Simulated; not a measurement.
Computed with DFT PBE, scalar-relativistic, plane waves, PAW.

Settings: cutoff 420 eV, Γ-centred mesh 6×6×6 on the computed 8-atom cell, Gaussian smearing of 0.02 eV; no spin polarisation.

Structure with the computed forces (eV/Å) in the last three columns:

```xyz
8
Lattice="2.4690 1.4255 4.5196 -2.4690 1.4255 4.5196 0.0000 -2.8509 4.5196" Properties=species:S:1:pos:R:3:forces:R:3 pbc="T T T" pressure_GPa=4.53
Li    0.0000    0.0000    6.7795    0.0000    0.0000    0.0000
Au    0.0000    0.0000    0.0000    0.0000    0.0000    0.0000
F     0.9085    1.3595    5.6344   -0.1150    0.0550    0.0660
F    -1.6316    0.1071    5.6344    0.0100   -0.1270    0.0660
F     0.7231   -1.4666    5.6344    0.1050    0.0720    0.0660
F    -0.9085   -1.3595    7.9245    0.1150   -0.0550   -0.0660
F     1.6316   -0.1071    7.9245   -0.0100    0.1270   -0.0660
F    -0.7231    1.4666    7.9245   -0.1050   -0.0720   -0.0660
```

Stress tensor (GPa, compression positive):

```
4.52 0.00 0.00
0.00 4.52 0.00
0.00 0.00 4.55
```

Spin–orbit coupling is left out, which can shift energies with elements as heavy as these.

Cost: 1 run of about 0.28 core-minutes, on Intel Xeon Processor @ 2.70GHz (shared hosts).